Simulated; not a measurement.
## GaNi: how the free axis answers a strain

GaNi, Pm-3m, a = 2.918 Å. The structure is a Materials Project entry; whether it is the stable form wasn't checked. The program: PBE, PAW, 420 eV, Γ-centred 14×14×14 mesh on 2 atoms, Gaussian smearing 0.10 eV; no spin polarisation. Series: uniaxial strain along a, with b, c and atoms relaxed; x is the strain in per cent. y is the change of c in per cent of 2.918 Å.

| x (%) | y (%) |
| --- | --- |
| -6.0 | ? |
| -4.0 | 1.87 |
| -2.0 | 0.89 |
| 0.0 | 0.00 |
| 2.0 | -0.89 |
| 4.0 | -1.77 |
| 6.0 | -2.61 |

Fit y = c1 x + c2 x² to the other rows, say what c1 measures, and predict the missing y.

Least squares on the rows shown. y = −0.4529 x + 0.002974 x². So −c1 = 0.453 is Poisson's ratio for this pair of axes. At x = -6.0 the fit asked for gives 2.82 %. The run gave 2.81 %, so the fit is 0.01 % too high, within the rms miss on the fitted rows (0.01 %).

Wall times with 2 atoms in the input, where recorded: PBE single point, 2.1 s; PBE cell relaxation (6 runs), 10 to 13 s each. They ran on one thread (processor not recorded). The times give a sense of scale, and aren't a controlled comparison. The program was a development build.
